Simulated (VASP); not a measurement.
Runs of VASP 6.6.1 on TiS3. It takes space group P2_1/m (No. 11, monoclinic). Conventional cell: a = 4.948 Å, b = 3.379 Å, c = 8.748 Å, α = 90.00°, β = 97.62°, γ = 90.00°. Around Ti (site symmetry m) lie 8 S at 2.44 to 2.64 Å. Around S (site symmetry m) lie 1 S at 2.12 Å. Around S (site symmetry m) lie 4 Ti at 2.44 to 2.64 Å. Around S (site symmetry m) lie 1 S at 2.12 Å. 

| level | U | gap on the mesh (eV) | pressure (GPa) | largest force (eV/Å) |
| --- | --- | --- | --- | --- |
| LDA+U | Ti d U = 8 eV | 0.75 | (c) | 0.85 |
| LDA | - | 0.20 | (a) | 1.32 |
| LDA+U | Ti d U = 5 eV | 0.65 | -1.6 | 1.03 |
| LDA+U | Ti d U = 3 eV | 0.46 | (d) | 1.15 |
| LDA+U | Ti d U = 6 eV | 0.74 | -0.8 | 0.97 |
| LDA+U | Ti d U = 4 eV | 0.56 | (b) | 1.09 |
| LDA+U | Ti d U = 2 eV | 0.37 | -3.9 | 1.21 |

Alike in all rows: task single point; potentials or basis VASP PAW LDA potentials, release 64 (Ti_sv, S); no spin polarisation; cell as given; k mesh 5 × 6 × 3; cutoff (eV) 520; smearing fermi-dirac 0.05 eV.

Question: Estimate the missing entries.

Answer: (a) -5.7; (b) -2.4; (c) 0.8; (d) -3.1.

Caveats: an odd mesh through Γ misses points on the zone boundary, where band edges often lie; forces of over 1 eV/Å show positions far from the minimum, so gaps and moduli don't describe the material at rest (some runs).

Wall times with 8 atoms in the input: LDA+U single point (6 runs), 3.4 to 4 min each; LDA single point, 3.9 min. They ran on one MPI rank of Intel Xeon 6975P-C (Granite Rapids). Launch command: `mpirun -np 1 vasp_std > vasp.out`. The times give a sense of scale, and aren't a controlled comparison. The hosts were shared, so the times are rough.
